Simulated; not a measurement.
**What moves the pressure of Hf?**

```
CELL_PARAMETERS angstrom
-1.76749 1.76749 1.76749
1.76749 -1.76749 1.76749
1.76749 1.76749 -1.76749
ATOMIC_POSITIONS crystal
Hf 0.00000 0.00000 0.00000
```

The cell is the one relaxed in the Materials Project (mp-100), not relaxed further here; entries there can be hypothetical.

Method: DFT, LDA, all-electron LAPW, scalar-relativistic.

Settings: a Γ-centred 14×14×14 k mesh, Fermi–Dirac smearing of 0.05 eV, basis error target 0.5 meV/atom, no spin polarisation.

Spin–orbit coupling is off unless a change turns it on.

In this reference run the pressure is -7.9 GPa (positive in compression). Each change below is made alone, on the same k mesh, with fractional coordinates held unless an atom is moved; x, y and z are the Cartesian axes.

(1) One change shifts the pressure by -0.3 GPa. Which?
A. functional pbesol
B. volume scaled by 1.025
C. functional r2scan
D. spin-orbit coupling on
E. functional pbe
F. no relativity

Results:

(1) D. The others give: volume scaled by 1.025, -2.0 GPa; functional pbe, +8.8 GPa; no relativity, +2.8 GPa; functional pbesol, +4.1 GPa; functional r2scan, +8.3 GPa.

Cost: 7 timed runs behind this took 6.5 s to 2.1 min of wall time each (median 15 s), on one thread (processor not recorded). Launch command: `dft run input.yaml --threads 1 --pin off --max-ram 2048MiB --backend cpu --events-out ev --progress --plain --runs-dir out`. The program was a development build.
